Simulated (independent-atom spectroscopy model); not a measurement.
Model calculation of the refractive index n = 1 − δ + i β from Henke atomic scattering factors, independent atoms; the tables cover 30 eV to 30 keV.

The intended calculation: YGa₂, density 6.005 g/cm³, photon energy 2293.2 eV.

Problem. This was typed. What does the program do?

```yaml
formula: Y2Ga
density: 6.005   # g/cm3
photon_energy: 2293.2   # eV
```

Solution. It runs and returns δ = 1.721e-04, β = 6.363e-05. The atom counts were typed in reverse order, Y₂Ga for YGa₂. The sound input gives δ = 1.893e-04 and β = 5.554e-05.
